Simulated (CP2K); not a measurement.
# Cu3Pt: equation of state with LDA

Cu3Pt:

```
CELL_PARAMETERS angstrom
3.71000 0.00000 0.00000
0.00000 3.71000 0.00000
0.00000 0.00000 3.71000
ATOMIC_POSITIONS crystal
Pt 0.00000 0.00000 0.00000
Cu 0.50000 0.50000 0.00000
Cu 0.50000 0.00000 0.50000
Cu 0.00000 0.50000 0.50000
```

| Quantity | Value |
| --- | --- |
| Program | CP2K 2026.2 |
| Task | equation of state |
| Functional | LDA |
| Potentials or basis | GTH_POTENTIALS Pt GTH-PADE-q18, Cu GTH-PADE-q11; TZVP-MOLOPT-PBE-GTH basis |
| Density cutoff | 6123 eV |
| k mesh | 7 × 7 × 7 |
| Occupations | fermi-dirac, width 0.0259 eV |
| Spin | no spin polarisation |

```yaml
Equilibrium_volume: "11.93 Å³/atom (rough: see the caveat)"
Bulk_modulus: 223 GPa (rough)
```

Energy against volume, from the lowest point:
```
volume (Å³/atom)  energy (meV/atom)
          12.000               0.00
          12.256               5.65
          12.511              17.85
          12.766              35.96
          13.022              59.28
          13.277              87.23
          13.532             119.37
```

All runs of the series together: 15 min on 2 threads of Intel(R) Xeon(R) Platinum 8488C (Sapphire Rapids), with other jobs on the host.

Caveat: the minimum lies near or beyond the end of the volumes run; the basis of atomic orbitals isn't converged, which shifts pressures, moduli and gaps. Spin-orbit coupling is left out, which matters for the levels of Pt.
